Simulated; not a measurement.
Defect calculation, host MoS₂

Computed with an electronic-structure code, DFT PBE+D3(BJ), scalar-relativistic, plane waves, PAW. Settings: 420 eV cutoff, 2×2×2 k-mesh, shifted by half a step, Gaussian smearing of 0.01 eV, collinear spin in charge +1, -1 alone.

Host crystal, relaxed:

```yaml
crystal:
  lattice:
    - [3.14950, 0.00000, 0.00000]
    - [-1.57475, 2.72755, 0.00000]
    - [0.00000, 0.00000, 6.64571]
  atoms:
    - { symbol: Mo, position: [0.00000, 0.00000, 0.00000] }
    - { symbol: S, position: [0.33333, 0.66667, 0.23576] }
    - { symbol: S, position: [0.33333, 0.66667, 0.76424] }
```

Supercell of 36 atoms, rows in host cell vectors: 0 2 -1; 2 0 -1; -2 -2 -1. Atoms relax at the host's cell from a start displaced at random by 0.05 Å near the defect, so other minima may exist. The cell is small, so energies carry finite-size errors of tenths of an eV. The host's Kohn–Sham gap is 1.20 eV. Atoms are taken from and returned to the elements' standard states. Charged cells are corrected for image charges with the computed static dielectric tensor (mean 11.0) and aligned with the host's potential at far atoms (alignment terms reach 0.37 eV). No band-filling term is added, and the Fermi level counts from the host's valence band top.

The defect is a foreign atom on a Mo site at (0.000, 0.000, 0.000) of the host cell.

```tsv
charge	E_f at the valence band top (eV)	over the neutral state (eV)	moment (μB)	largest move (Å)	atoms near the site
+1	6.22	0.21	0.50	0.70	4 S at 2.29 Å, 2 Mo at 2.61 Å
0	6.01	0.00	0.00	0.72	4 S at 2.29 Å, 2 Mo at 2.60 Å
-1	6.67	0.66	1.00	0.71	4 S at 2.29 Å, 2 Mo at 2.60 Å
```

Among the charges computed the stable one is 0 at the valence band top, changing to -1 at 0.66 eV. In charge +1 the extra carrier would gain by moving to a band edge of the host, so it isn't bound in the gap. In charge +1 the cell has partly filled bands: a level of the defect may be part filled, the carrier may sit in the host's bands, or levels may cross between the k points, so transitions that involve it are doubtful. Fractional moments come from partly filled bands of the small cell.

Question: Which element is it? Judge by the nearest distance in charge 0 and covalent radii.
A. K
B. Zr
C. O
D. F
E. S

Answer: E. The nearest neighbour is S at 2.29 Å, and the summed covalent radii with S are 1.62 Å for F, 3.08 Å for K, 1.71 Å for O, 2.10 Å for S, 2.80 Å for Zr, so S fits best. Bonds can miss such sums by a tenth of an ångström or more.

This form isn't the usual stable structure of the compound.

Wall times with 36 atoms in the input, where recorded: PBE+D3(BJ) single point, 5.1 s on 4 threads of AMD EPYC 9R45 (Zen 5); PBE+D3(BJ) relaxation (3 runs), 8.2 to 8.9 min each on 4 threads of Intel Xeon at 2.5 GHz (Skylake/Cascade Lake). Launch command: `dft run input.yaml --threads 4 --pin off --max-ram 10240MiB --backend cpu --events-out ev --progress --plain --runs-dir out`. Each time covers all that its run computed. The machines were shared, so the times are rough. The program was a development build.
